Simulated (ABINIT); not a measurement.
A calculation with ABINIT 10.8.3 (patched build) of TlCoF3 (ASE script, structure from a POSCAR):

run.py

```python
import json, os
import numpy as np
from ase.units import GPa
from ase.calculators.abinit import Abinit, AbinitProfile
from ase.io import read

atoms = read('POSCAR')
atoms.set_initial_magnetic_moments([0.0, 2.0, 0.0, 0.0, 0.0])

profile = AbinitProfile(command='abinit', pp_paths=[os.path.abspath('pseudos')])
params = dict(
    pps='pawxml', xc='PBE',
    ecut=707.496,
    pawecutdg=1306.1465,
    pawxcdev=0,
    kptopt=1,
    ngkpt=[6, 6, 6],
    nshiftk=1,
    shiftk=[0.0, 0.0, 0.0],
    ixc=11,
    nband=32,
    occopt=3,
    tsmear=0.05,
    nstep=100,
    tolvrs=1e-09,
    prtwf=0,
    prtden=0,
)

atoms.calc = Abinit(profile=profile, directory='run', **params)
energy = atoms.get_potential_energy()
forces = atoms.get_forces()
stress = atoms.get_stress()
print(f'energy {energy:.6f} eV')
print('forces (eV/A)')
print(np.round(forces, 5))
print('stress (GPa, Voigt, tension positive)', np.round(stress / GPa, 4))
json.dump(dict(energy=energy, forces=forces.tolist(), stress=stress.tolist(), cell=atoms.cell.tolist(), frac=atoms.get_scaled_positions(wrap=False).tolist()), open('results.json', 'w'))
```

Contents of POSCAR:

```
TlCoF3
1.0
    4.2003220000      0.0000000000      0.0000000000
    0.0000000000      4.2003220000      0.0000000000
    0.0000000000      0.0000000000      4.2003220000
Tl Co F
1 1 3
Direct
    0.0000000000      0.0000000000      0.0000000000
    0.5000000000      0.5000000000      0.5000000000
    0.5000000000      0.5000000000      0.0000000000
    0.5000000000      0.0000000000      0.5000000000
    0.0000000000      0.5000000000      0.5000000000
```

Potentials or basis: JTH PAW PBE v2.0.

The run is started by

```console
$ python run.py
```

The cell comes from a database or a generator and needn't be the stable form of this composition.

**Question.** Write the same calculation in another form: native input, structure from a POSCAR.

**Answer.** As run:

The input run.abi:

```
# Pseudopotentials
pp_dirpath "./"
pseudos "Tl.GGA_PBE-JTH.xml, Co.GGA_PBE-JTH.xml, F.GGA_PBE-JTH.xml"

# Structure
structure "poscar:POSCAR"
natom 5

# Plane-wave basis
ecut 26.0
pawecutdg 48.0
pawxcdev 0

# k points
kptopt 1
ngkpt 6 6 6
nshiftk 1
shiftk 0.0 0.0 0.0

# Exchange and correlation
ixc 11

# Bands and occupations
nband 32
occopt 3
tsmear 0.05 eV

# Spin
nsppol 2
spinat
     0.0000000000     0.0000000000     0.0000000000
     0.0000000000     0.0000000000     2.0000000000
     0.0000000000     0.0000000000     0.0000000000
     0.0000000000     0.0000000000     0.0000000000
     0.0000000000     0.0000000000     0.0000000000

# SCF cycle
nstep 100
tolvrs 1.0e-9

# Output
iomode 3
prtwf 0
prtden 0
prteig 0
prtebands 0
enunit 2
```

POSCAR

```
TlCoF3
1.0
    4.2003220000      0.0000000000      0.0000000000
    0.0000000000      4.2003220000      0.0000000000
    0.0000000000      0.0000000000      4.2003220000
Tl Co F
1 1 3
Direct
    0.0000000000      0.0000000000      0.0000000000  Tl
    0.5000000000      0.5000000000      0.5000000000  Co
    0.5000000000      0.5000000000      0.0000000000  F
    0.5000000000      0.0000000000      0.5000000000  F
    0.0000000000      0.5000000000      0.5000000000  F
```

Potentials or basis: JTH PAW PBE v2.0.

Command:

```sh
$ abinit run.abi > log 2>&1
```

Both were run:

|  | ASE script, structure from a POSCAR | native input, structure from a POSCAR |
| --- | --- | --- |
| Pressure | -1.6 GPa | -1.6 GPa |
| Band gap on the k mesh | none (metal or under the smearing width) | none (metal or under the smearing width) |
| Net moment | 3.00 μB per cell | 3.00 μB per cell |
| Site moments | Tl -0.00; Co +2.70; F +0.08 μB | Tl -0.00; Co +2.70; F +0.08 μB |
| Valence electrons inside the program's atomic spheres | Tl 10.67; Co 15.12; F 5.67 | Tl 10.67; Co 15.12; F 5.67 |

Keys that steer only the numerical path or the files written may differ.

Caveat: a cell with one magnetic atom can't hold antiferromagnetic order, which such compounds often take; semilocal functionals often make such compounds metallic where correlation or magnetic order opens a gap, which also shifts bond lengths.

Of two timed runs behind this (PBE single point; inputs of 5 atoms), the shorter needed 3.8 min of wall time and the longer 3.9 min, on one thread of Arm Neoverse V2. The hosts were shared, so the times are rough.
